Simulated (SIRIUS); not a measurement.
# TaS2 (R3m) in SIRIUS: equation of state

How stiff is TaS2 in PBEsol, and what volume does it want? The cell is scaled to several volumes.

Program: SIRIUS 7.12.0. These are calculated values, not measurements. Logs are shortened: lines on timing, memory, paths and dates and some standing lists are left out, and cuts for length are marked. The log counts tension as positive stress, the text compression.

## (1) The structure

Symmetry: R3m, No. 160, trigonal system. Conventional cell: a = 3.338 Å, b = 3.338 Å, c = 18.985 Å, α = 90.00°, β = 90.00°, γ = 120.00°. Around Ta (site symmetry 3m) lie 6 S at 2.47 Å. S (site symmetry 3m) is surrounded by 3 Ta at 2.47 Å. S (site symmetry 3m) has 3 Ta at 2.47 Å as nearest neighbours.

Measurements of this composition are mostly on another form, of space group No. 194.

## (2) Equation of state, PBEsol, 19.13 Å³/atom (volume scaled by 0.94)

Input file sirius.json:

```json
{
  "control": {
    "processing_unit": "cpu",
    "std_evp_solver_name": "lapack",
    "gen_evp_solver_name": "lapack",
    "verbosity": 2,
    "print_forces": false,
    "ortho_rf": true,
    "use_second_variation": true,
    "rmt_max": 3.0,
    "num_bands_to_print": 24,
    "save_wf": true
  },
  "parameters": {
    "electronic_structure_method": "full_potential_lapwlo",
    "xc_functionals": ["XC_GGA_X_PBE_SOL", "XC_GGA_C_PBE_SOL"],
    "core_relativity": "dirac",
    "valence_relativity": "iora",
    "num_fv_states": 38,
    "smearing": "fermi_dirac",
    "smearing_width": 0.0018374661,
    "pw_cutoff": 20,
    "gk_cutoff": 3.82,
    "lmax_apw": 11,
    "lmax_rho": 8,
    "lmax_pot": 8,
    "num_mag_dims": 0,
    "auto_rmt": 0,
    "ngridk": [9, 9, 9],
    "shiftk": [0, 0, 0],
    "num_dft_iter": 80,
    "energy_tol": 1e-07,
    "density_tol": 1e-05,
    "use_symmetry": true
  },
  "settings": {"tol_ne": 1e-10},
  "iterative_solver": {"type": "exact"},
  "mixer": {"type": "anderson", "beta": 0.5, "max_history": 8},
  "unit_cell": {
    "lattice_vectors": [
      [3.0892223146, 1.783563335, 11.7148393929],
      [-3.0892223146, 1.783563335, 11.7148393929],
      [0.0, -3.5671266699, 11.7148393929]
    ],
    "atom_types": ["S", "Ta"],
    "atom_files": {"S": "S.json", "Ta": "Ta.json"},
    "atoms": {
      "S": [[0.41844593, 0.41844593, 0.41844593], [0.58180508, 0.58180508, 0.58180508]],
      "Ta": [[0.16674899, 0.16674899, 0.16674899]]
    }
  }
}
```

Input file S.json:

```json
{
  "name": "sulphur",
  "symbol": "S",
  "number": 16,
  "mass": 32.065,
  "rmin": 1e-06,
  "rmt": 2.09,
  "nrmt": 800,
  "rinf": 13.52,
  "core": "1s",
  "valence": [
    {"basis": [{"enu": 0.04, "dme": 0, "n": 0, "auto": 0}, {"enu": 0.04, "dme": 1, "n": 0, "auto": 0}]},
    {"l": 0, "n": 1, "basis": [{"enu": 0.0034, "dme": 0, "n": 0, "auto": 0}]},
    {"l": 1, "n": 2, "basis": [{"enu": 0.14, "dme": 0, "n": 0, "auto": 0}]},
    {"l": 2, "n": 3, "basis": [{"enu": 0.14, "dme": 0, "n": 0, "auto": 0}]},
    {"l": 3, "n": 4, "basis": [{"enu": 0.14, "dme": 0, "n": 0, "auto": 0}]}
  ],
  "lo": [
    {
      "l": 0,
      "basis": [{"enu": 0.0034, "dme": 0, "n": 0, "auto": 0}, {"enu": 0.0034, "dme": 1, "n": 0, "auto": 0}]
    },
    {
      "l": 0,
      "basis": [{"enu": 0.0034, "dme": 1, "n": 0, "auto": 0}, {"enu": 0.0034, "dme": 2, "n": 0, "auto": 0}]
    },
    {
      "l": 0,
      "basis": [{"enu": -7.3363, "dme": 0, "n": 2, "auto": 1}, {"enu": -7.3363, "dme": 1, "n": 2, "auto": 1}]
    },
    {
      "l": 0,
      "basis": [{"enu": 0.0034, "dme": 0, "n": 0, "auto": 0}, {"enu": 2.7506, "dme": 0, "n": 0, "auto": 0}]
    },
    {"l": 1, "basis": [{"enu": 0.14, "dme": 0, "n": 0, "auto": 0}, {"enu": 0.14, "dme": 1, "n": 0, "auto": 0}]},
    {
      "l": 1,
      "basis": [{"enu": -5.3482, "dme": 0, "n": 2, "auto": 1}, {"enu": -5.3482, "dme": 1, "n": 2, "auto": 1}]
    },
    {
      "l": 1,
      "basis": [{"enu": -5.3482, "dme": 1, "n": 2, "auto": 1}, {"enu": 0.14, "dme": 0, "n": 0, "auto": 0}]
    },
    {"l": 1, "basis": [{"enu": 0.14, "dme": 0, "n": 0, "auto": 0}, {"enu": 4.3524, "dme": 0, "n": 0, "auto": 0}]},
    {"l": 2, "basis": [{"enu": 0.14, "dme": 0, "n": 0, "auto": 0}, {"enu": 0.14, "dme": 1, "n": 0, "auto": 0}]},
    {"l": 2, "basis": [{"enu": 0.14, "dme": 1, "n": 0, "auto": 0}, {"enu": 0.14, "dme": 2, "n": 0, "auto": 0}]},
    {"l": 2, "basis": [{"enu": 0.14, "dme": 0, "n": 0, "auto": 0}, {"enu": 3.7113, "dme": 0, "n": 0, "auto": 0}]},
    {"l": 3, "basis": [{"enu": 0.14, "dme": 0, "n": 0, "auto": 0}, {"enu": 0.14, "dme": 1, "n": 0, "auto": 0}]}
  ],
  "free_atom": [... radial grid and density of the free atom, the start of the SCF ...]
}
```

Input file Ta.json:

```json
{
  "name": "tantalum",
  "symbol": "Ta",
  "number": 73,
  "mass": 180.94788,
  "rmin": 1e-06,
  "rmt": 2.41,
  "nrmt": 800,
  "rinf": 15.8,
  "core": "1s2s2p3s3p3d4s4p4d",
  "valence": [
    {"basis": [{"enu": 0.04, "dme": 0, "n": 0, "auto": 0}, {"enu": 0.04, "dme": 1, "n": 0, "auto": 0}]},
    {"l": 0, "n": 1, "basis": [{"enu": 0.14, "dme": 0, "n": 0, "auto": 0}]},
    {"l": 1, "n": 2, "basis": [{"enu": 0.14, "dme": 0, "n": 0, "auto": 0}]},
    {"l": 2, "n": 3, "basis": [{"enu": 0.14, "dme": 0, "n": 0, "auto": 0}]},
    {"l": 3, "n": 4, "basis": [{"enu": 0.14, "dme": 0, "n": 0, "auto": 0}]},
    {"l": 4, "n": 5, "basis": [{"enu": 0.14, "dme": 0, "n": 0, "auto": 0}]}
  ],
  "lo": [
    {"l": 0, "basis": [{"enu": 0.14, "dme": 0, "n": 0, "auto": 0}, {"enu": 0.14, "dme": 1, "n": 0, "auto": 0}]},
    {
      "l": 0,
      "basis": [{"enu": -2.3972, "dme": 0, "n": 5, "auto": 1}, {"enu": -2.3972, "dme": 1, "n": 5, "auto": 1}]
    },
    {
      "l": 0,
      "basis": [{"enu": -2.3972, "dme": 1, "n": 5, "auto": 1}, {"enu": 0.14, "dme": 0, "n": 0, "auto": 0}]
    },
    {"l": 0, "basis": [{"enu": 0.14, "dme": 0, "n": 0, "auto": 0}, {"enu": 2.8948, "dme": 0, "n": 0, "auto": 0}]},
    {"l": 1, "basis": [{"enu": 0.14, "dme": 0, "n": 0, "auto": 0}, {"enu": 0.14, "dme": 1, "n": 0, "auto": 0}]},
    {
      "l": 1,
      "basis": [{"enu": -1.1703, "dme": 0, "n": 5, "auto": 1}, {"enu": -1.1703, "dme": 1, "n": 5, "auto": 1}]
    },
    {
      "l": 1,
      "basis": [{"enu": -1.1703, "dme": 1, "n": 5, "auto": 1}, {"enu": 0.14, "dme": 0, "n": 0, "auto": 0}]
    },
    {"l": 1, "basis": [{"enu": 0.14, "dme": 0, "n": 0, "auto": 0}, {"enu": 3.308, "dme": 0, "n": 0, "auto": 0}]},
    {"l": 2, "basis": [{"enu": 0.14, "dme": 0, "n": 0, "auto": 0}, {"enu": 0.14, "dme": 1, "n": 0, "auto": 0}]},
    {"l": 2, "basis": [{"enu": 0.14, "dme": 1, "n": 0, "auto": 0}, {"enu": 0.14, "dme": 2, "n": 0, "auto": 0}]},
    {"l": 2, "basis": [{"enu": 0.14, "dme": 0, "n": 0, "auto": 0}, {"enu": 2.8259, "dme": 0, "n": 0, "auto": 0}]},
    {"l": 3, "basis": [{"enu": 0.14, "dme": 0, "n": 0, "auto": 0}, {"enu": 0.14, "dme": 1, "n": 0, "auto": 0}]},
    {
      "l": 3,
      "basis": [{"enu": -0.6447, "dme": 0, "n": 4, "auto": 1}, {"enu": -0.6447, "dme": 1, "n": 4, "auto": 1}]
    },
    {
      "l": 3,
      "basis": [{"enu": -0.6447, "dme": 1, "n": 4, "auto": 1}, {"enu": 0.14, "dme": 0, "n": 0, "auto": 0}]
    },
    {"l": 3, "basis": [{"enu": 0.14, "dme": 0, "n": 0, "auto": 0}, {"enu": 4.1344, "dme": 0, "n": 0, "auto": 0}]},
    {"l": 4, "basis": [{"enu": 0.14, "dme": 0, "n": 0, "auto": 0}, {"enu": 0.14, "dme": 1, "n": 0, "auto": 0}]},
    {"l": 4, "basis": [{"enu": 0.14, "dme": 0, "n": 0, "auto": 0}, {"enu": 3.4457, "dme": 0, "n": 0, "auto": 0}]}
  ],
  "free_atom": [... radial grid and density of the free atom, the start of the SCF ...]
}
```

Input file sirius_start.json:

```json
{
  "control": {
    "processing_unit": "cpu",
    "std_evp_solver_name": "lapack",
    "gen_evp_solver_name": "lapack",
    "verbosity": 1,
    "print_forces": false,
    "ortho_rf": true,
    "use_second_variation": true,
    "rmt_max": 3.0,
    "num_bands_to_print": 24,
    "save_wf": false
  },
  "parameters": {
    "electronic_structure_method": "full_potential_lapwlo",
    "xc_functionals": ["XC_LDA_X", "XC_LDA_C_PW"],
    "core_relativity": "dirac",
    "valence_relativity": "iora",
    "num_fv_states": 38,
    "smearing": "fermi_dirac",
    "smearing_width": 0.0055123983,
    "pw_cutoff": 20,
    "gk_cutoff": 3.05,
    "lmax_apw": 11,
    "lmax_rho": 8,
    "lmax_pot": 8,
    "num_mag_dims": 0,
    "auto_rmt": 0,
    "ngridk": [4, 4, 4],
    "shiftk": [0, 0, 0],
    "num_dft_iter": 30,
    "energy_tol": 0.01,
    "density_tol": 0.05,
    "use_symmetry": true
  },
  "settings": {"tol_ne": 1e-10},
  "iterative_solver": {"type": "exact"},
  "mixer": {"type": "anderson", "beta": 0.5, "max_history": 8},
  "unit_cell": {
    "lattice_vectors": [
      [3.0892223146, 1.783563335, 11.7148393929],
      [-3.0892223146, 1.783563335, 11.7148393929],
      [0.0, -3.5671266699, 11.7148393929]
    ],
    "atom_types": ["S", "Ta"],
    "atom_files": {"S": "S.json", "Ta": "Ta.json"},
    "atoms": {
      "S": [[0.41844593, 0.41844593, 0.41844593], [0.58180508, 0.58180508, 0.58180508]],
      "Ta": [[0.16674899, 0.16674899, 0.16674899]]
    }
  }
}
```

Potentials or basis: all-electron FP-LAPW, apw+lo standard.

The run is started by

```
$ OMP_NUM_THREADS=1 sirius.scf --input=sirius_start.json --output=start.json
$ OMP_NUM_THREADS=1 sirius.scf --input=sirius.json --output=output.json --task=1
```

What it wrote:

```text
[info] SIRIUS version : 7.12.0
[info] number of MPI ranks           : 1
[info] MPI grid                      : 1 1
[info] maximum number of OMP threads : 1
[fft] FFT context for density and potential
[fft] =====================================
[fft]   plane wave cutoff                     : 20
[fft]   grid size                             : 80 80 80   total : 512000
[fft]   grid limits                           : -39 40   -39 40   -39 40
[fft]   number of G-vectors within the cutoff : 52335
[fft]   number of G-shells                    : 4875
[fft] FFT context for coarse grid
[fft] =====================================
[fft]   plane wave cutoff                     : 7.64
[fft]   grid size                             : 32 32 32   total : 32768
[fft]   grid limits                           : -15 16   -15 16   -15 16
[fft]   number of G-vectors within the cutoff : 2909
[fft]   number of G-shells                    : 322
[unit cell] lattice vectors
[unit cell]   a1 :       3.0892223146      1.7835633350     11.7148393929
[unit cell]   a2 :      -3.0892223146      1.7835633350     11.7148393929
[unit cell]   a3 :       0.0000000000     -3.5671266699     11.7148393929
[unit cell] reciprocal lattice vectors
[unit cell]   b1 :       1.0169525964      0.5871378553      0.1787813757
[unit cell]   b2 :      -1.0169525964      0.5871378553      0.1787813757
[unit cell]   b3 :      -0.0000000000     -1.1742757105      0.1787813757
[unit cell] unit cell volume :       387.28019513 [a.u.^3]
[unit cell] 1/sqrt(omega)    :         0.05081446
[unit cell] MT volume        :       135.11436664 (34.89%)
[unit cell] IT volume        :       252.16582849 (65.11%)
[unit cell] number of atom types : 2
[unit cell] type id : 0 symbol :  S mt_radius :   2.090000 num_atoms : 2
[unit cell] type id : 1 symbol : Ta mt_radius :   2.410000 num_atoms : 1
[unit cell] total number of atoms : 3
[unit cell] number of symmetry classes : 3
[... 464 lines left out ...]
[diagonalize] ik:   82   -7.284335   -7.281522   -5.265667   -5.265667   -5.264367   -5.262803   -5.262802   -5.261548   -2.253456   -1.024644   -1.023644   -1.020025   -0.485500   -0.484781   -0.484600   -0.484274   -0.484153   -0.484048   -0.483893   -0.262222   -0.222488    0.061519    0.087251    0.108463
[diagonalize] ik:   83   -7.284335   -7.281522   -5.265668   -5.265668   -5.264367   -5.262803   -5.262803   -5.261548   -2.253740   -1.024815   -1.018669   -1.018669   -0.485905   -0.484447   -0.484447   -0.484437   -0.484406   -0.483866   -0.483866   -0.288310   -0.230264    0.036877    0.139057    0.139057
[diagonalize] ik:   84   -7.284335   -7.281522   -5.265667   -5.265667   -5.264367   -5.262803   -5.262803   -5.261548   -2.253659   -1.024484   -1.020378   -1.019052   -0.485778   -0.484533   -0.484506   -0.484395   -0.484308   -0.483915   -0.483872   -0.281072   -0.228421    0.046041    0.120051    0.134213
[generate_core_charge_density] atom class : 0
[generate_core_charge_density]   n,l,k : 1 0 1  energy :         -87.78180071
[generate_core_charge_density] atom class : 1
[generate_core_charge_density]   n,l,k : 1 0 1  energy :         -87.77857249
[generate_core_charge_density] atom class : 2
[generate_core_charge_density]   n,l,k : 1 0 1  energy :       -2471.18892022
[generate_core_charge_density]   n,l,k : 2 0 1  energy :        -423.96925575
[generate_core_charge_density]   n,l,k : 2 1 1  energy :        -405.16865282
[generate_core_charge_density]   n,l,k : 2 1 2  energy :        -358.50991771
[generate_core_charge_density]   n,l,k : 3 0 1  energy :         -96.79020137
[generate_core_charge_density]   n,l,k : 3 1 1  energy :         -88.43885423
[generate_core_charge_density]   n,l,k : 3 1 2  energy :         -78.39461314
[... 35 lines left out ...]
[find] valence_eval_sum               :    -108.56239919
[find] core_eval_sum                  :   -9901.39812377
[find] kinetic energy                 :   18335.53204485
[find] enuc                           :  -20457.26580235
[find] <rho|V^{XC}>                   :    -477.51307861
[find] <rho|E^{XC}>                   :    -363.00668303
[find] <mag|B^{XC}>                   :       0.00000000
[find] <rho|V^{H}>                    :  -27867.97948917
[find] smearing (-TS)                 :      -0.00064289
[find] SCF correction                 :      -0.00000267
[find] Total energy                   :  -16418.73018778 (Ha),  -32837.46037556 (Ry)
[find] Free energy (E-TS)             :  -16418.73083067 (Ha),  -32837.46166134 (Ry)
[find] band gap (eV)                  :       0.00000000
[find] Efermi                         :       0.24193598
[find] iteration : 9, RMS (target) : 2.4302e-06 (1.0000e-05) , energy difference (target) : -2.8427e-08 (1.0000e-07)
[find] converged after 10 SCF iterations!
[find] Charges and magnetic moments
[find] --------------------------------------------------------------------------------
[find] atom      charge    core leakage
[find] --------------------------------------------------------------------------------
[find]    0   14.281918    0.000000e+00
[find]    1   14.281437    0.000000e+00
[find]    2   70.637374    3.785446e-06
[find] total core leakage    : 3.78544565e-06
[find] interstitial charge   : 5.799264
[find] total charge          : 104.999993
[find] Energy
[find] --------------------------------------------------------------------------------
[find] valence_eval_sum               :    -108.56239919
[find] core_eval_sum                  :   -9901.39812377
[find] kinetic energy                 :   18335.53204485
[find] enuc                           :  -20457.26580235
[find] <rho|V^{XC}>                   :    -477.51307861
[find] <rho|E^{XC}>                   :    -363.00668303
[find] <mag|B^{XC}>                   :       0.00000000
[find] <rho|V^{H}>                    :  -27867.97948917
[find] smearing (-TS)                 :      -0.00064289
[find] SCF correction                 :      -0.00000267
[find] Total energy                   :  -16418.73018778 (Ha),  -32837.46037556 (Ry)
[find] Free energy (E-TS)             :  -16418.73083067 (Ha),  -32837.46166134 (Ry)
[find] band gap (eV)                  :       0.00000000
[find] Efermi                         :       0.24193598
```

Run time: 5.1 min. Hardware: 1 thread of Arm Neoverse V2, shared host; peak memory 1 GiB.

What came out:

- Free energy: -446776.4263 eV
- Band gap on the k mesh: none (metal or under the smearing width)
- All electrons inside the program's atomic spheres: Ta 70.64; S 14.28 (radii S 2.09, Ta 2.41 bohr)

## (3) Equation of state, PBEsol, 19.54 Å³/atom (volume scaled by 0.96)

Edit sirius.json of step 2 so:

```diff
@@ -40,5 +40,5 @@
     "lattice_vectors": [
-      [3.0892223146, 1.783563335, 11.7148393929],
-      [-3.0892223146, 1.783563335, 11.7148393929],
-      [0.0, -3.5671266699, 11.7148393929]
+      [3.1109781181, 1.7961240539, 11.7973409801],
+      [-3.1109781181, 1.7961240539, 11.7973409801],
+      [0.0, -3.5922481079, 11.7973409801]
     ],
```

S.json is that of step 2.

Ta.json is that of step 2.

Edit sirius_start.json of step 2 so:

```diff
@@ -40,5 +40,5 @@
     "lattice_vectors": [
-      [3.0892223146, 1.783563335, 11.7148393929],
-      [-3.0892223146, 1.783563335, 11.7148393929],
-      [0.0, -3.5671266699, 11.7148393929]
+      [3.1109781181, 1.7961240539, 11.7973409801],
+      [-3.1109781181, 1.7961240539, 11.7973409801],
+      [0.0, -3.5922481079, 11.7973409801]
     ],
```

Potentials or basis: all-electron FP-LAPW, apw+lo standard.

The run is started by

```
$ OMP_NUM_THREADS=1 sirius.scf --input=sirius_start.json --output=start.json
$ OMP_NUM_THREADS=1 sirius.scf --input=sirius.json --output=output.json --task=1
```

It took 5.3 min on 1 thread of Arm Neoverse V2, shared host; peak memory 1.1 GiB.

The run converged. Its results:

```
Free energy                                       : -446776.4578 eV
Band gap on the k mesh                            : none (metal or under the smearing width)
All electrons inside the program's atomic spheres : Ta 70.59; S 14.26 (radii S 2.09, Ta 2.41 bohr)
```

(Part 1 of 3 ends here.)
